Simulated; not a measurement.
Runs of the program on SiRu. It takes space group Pm-3m (No. 221, cubic). Conventional cell: a = 2.916 Å, b = 2.916 Å, c = 2.916 Å, α = 90.00°, β = 90.00°, γ = 90.00°. Ru (site symmetry m-3m) is surrounded by 8 Si at 2.53 Å. Si (site symmetry m-3m) has 8 Ru at 2.53 Å as nearest neighbours. The cell comes from a database or a generator and needn't be the stable form of this composition.

```csv
task,level,potentials or basis,spin,cell,k mesh,cutoff (eV),smearing,other keys,mesh quality,gap on the mesh (eV),pressure (GPa),moment (μB)
atomic charges,PBE,built-in PAW,"collinear, random start","atoms moved at random, drawn with an rms of 0.15 Å",7 × 7 × 7,420,gaussian 0.01 eV,magnetization = spin_polarized True,not flagged,none,9.3,0.03
electron localisation function,r2SCAN,NC,"collinear, ferromagnetic start",as given,9 × 9 × 9,1143,gaussian 0.02 eV,-,not flagged,none,-0.1,0.02
single point,PBE,built-in PAW,off,as given,9 × 9 × 9,420,fermi-dirac 0.05 eV,-,not flagged,none,(b),-
projected density of states,BHLYP,PseudoDojo standard (PBE files),"collinear, ferromagnetic start",as given,5 × 5 × 5,1143,gaussian 0.02 eV,scf.mixing.algorithm = msr1; scf.mixing.beta = 0.5; …,coarse,1.78,(a),0.00
```

Q: Estimate the missing entries.

A: (a) 1.0; (b) 5.7.

Caveats: some runs use coarse meshes; the starting moments weren't kept (some runs); the magnetic or orbital state may not be the lowest (some runs); the potentials were made for another functional, which shifts forces and pressure (some runs); odd divisions of the mesh miss points on the zone boundary, where band edges often lie, so the gap on the mesh can be too wide (some runs); the thresholds are loose for stress (some runs).

A k mesh can miss the band edges, and the runs leave out spin-orbit coupling on Ru.

A gap of «none» marks a metal or a gap under the smearing width.

Run times: 4 timed runs behind this (inputs of 2 atoms) needed 0.73 s to 1.7 min of wall time each, on one thread of Arm Neoverse N1 or Intel Xeon at 2.3 GHz. Of these: PBE single point, 0.73 s. Launch command of the longest: `dft run input.yaml --threads 1 --pin off --max-ram 2560MiB --backend cpu --events-out ev --progress --plain --runs-dir out`. The hosts were shared, so the times are rough. The program was a development build.
